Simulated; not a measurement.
InTe: pressure against volume per atom

Results calculated with an electronic-structure code, not measured. Periodic Kohn-Sham DFT of a crystal at fixed atoms; pressure and stress are positive in compression; the energy is the free energy less that of spherical unpolarised free atoms; site moments are those in the method's own spheres, positive along +z.

Cell of the first row (space group Fm-3m, No. 225):
```
cell vectors (Å)
   0.0000     2.8261     2.8261
   2.8261     0.0000     2.8261
   2.8261     2.8261     0.0000
atoms (fractions of the cell vectors)
In  0.00000  0.00000  0.00000
Te  0.50000  0.50000  0.50000
```

Settings of every row: method all-electron PAW; functional PBEsol; relativity scalar; k mesh 10x10x10; filling fermi-dirac; smearing width 0.03 eV; nucleus gaussian.

Atom start moment: 0 on all atoms.

Limits: all rows lie far from zero pressure; no spin-orbit coupling on heavy atoms.

```
row  volume per atom (Å³)  pressure (GPa)
  1                22.572          23.916
  2                23.052          20.911
  3                23.532           18.13
  4                23.772           16.84
  5                24.013          15.615
  6                24.253               ?
  7                24.493          13.345
  8                24.973          11.302
  9                25.453           9.472
```

Question: what pressure should row 6 give?

Worked fit of pressure. Take u = (V_r/V)^(2/3) − 1 with V_r = 23.892 Å³ an atom, which is twice the finite (Eulerian) strain; such expansions in the strain, on which the Birch-Murnaghan equation of state is built, carry the rest volume and the bulk modulus. The shown rows have u = 0.03862, 0.02415, 0.01017, 0.00336, -0.00336, -0.01643, -0.02907, -0.04132. Least squares give pressure = 16.2262 + 182.194 × u + 448.03 × u² GPa; a straight line predicts inner rows, each left out in turn, worse (root mean square 0.23 against 0.015 GPa). The rows lie off it by -0.015, 0.024, 0.005, -0.003, -0.004, -0.009, -0.006, 0.009 (root mean square 0.011 GPa). The withheld row has u = -0.00995, so the fit gives 16.2262 + 182.194 × (-0.00995) + 448.03 × (-0.00995)² = 14.458 GPa.

The calculation gave 14.451 GPa. The fit lies 0.007 GPa (0.048 % of the column's range) above it; its largest miss of a shown row is 0.024 GPa.

Time and hardware: 9 timed runs behind this (inputs of 2 atoms) took 4.6 to 13 s of wall time each (median 5.7 s), on one thread of Arm Neoverse V2 or Intel Xeon 6975P-C (Granite Rapids). Launch command: `dft run input.yaml --threads 1 --pin off --max-ram 3072MiB --backend cpu --events-out ev --progress --plain --runs-dir out`. The hosts were shared with other jobs. The program was a development build.
